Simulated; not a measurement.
ZrSnTe:

```
Te Sn Zr
1.0
     4.09708    0.00000    0.00000
     0.00000    4.09708    0.00000
     0.00000    0.00000    8.78584
Te Sn Zr
2 2 2
Direct
  0.00000 0.50000 0.38059
  0.50000 0.00000 0.61941
  0.50000 0.50000 0.00000
  0.00000 0.00000 0.00000
  0.00000 0.50000 0.73643
  0.50000 0.00000 0.26357
```

The cell comes from a database or a generator and needn't be the stable form of this composition.

* Program: an electronic-structure code
* Task: relaxation of cell and atoms
* Functional: LDA
* Potentials or basis: built-in PAW
* Cutoff: 420 eV (not typed: the program's choice for these potentials)
* k mesh: 5 × 5 × 3
* Occupations: fermi-dirac, width 0.05 eV
* Spin: no spin polarisation
* Hubbard terms: Zr d U = 2 eV

At the start: volume 24.58 Å³/atom.

Task: How do energy, volume and symmetry change on relaxing?

Result: It ends after 5 steps and the volume is 23.45 Å³/atom (-4.6 %); space group P4/nmm (No. 129, to 0.05 Å).

Step by step:
```csv
step,energy change (eV),largest force (eV/Å),volume (Å³)
1,0.0000,0.0813,147.48
2,-0.0880,0.0100,141.37
3,-0.0889,0.0403,140.61
4,-0.0892,0.0006,140.71
5,-0.0877,0.0006,140.71
```

Final structure:
```xyz
6
Lattice="4.0337 0.0000 0.0000 0.0000 4.0337 0.0000 0.0000 0.0000 8.6484" Properties=species:S:1:pos:R:3 pbc="T T T"
Te    0.0000    2.0168    3.3056
Te    2.0168    0.0000    5.3428
Sn    2.0168    2.0168    0.0000
Sn    0.0000    0.0000    0.0000
Zr    0.0000    2.0168    6.3635
Zr    2.0168    0.0000    2.2849
```

Caveat: the plane-wave basis is chosen anew once the cell has moved, so the energies of steps on either side of that aren't comparable; U without spin polarisation on a metal has little footing; the PAW data sets come from PBE, with cores solved anew for the run's functional, which leaves a small shift of forces and pressure; the U is typed as a test and isn't derived for this compound.

Timing: the LDA+U cell relaxation behind this (6 atoms in its input) took 34 s on 2 threads of Arm Neoverse V1, with a peak memory of 0.54 GiB. Command: `dft run input.yaml --threads 2 --pin off --max-ram 5632MiB --backend cpu --events-out ev --progress --plain --runs-dir out`. The host was shared, and the program was a development build.
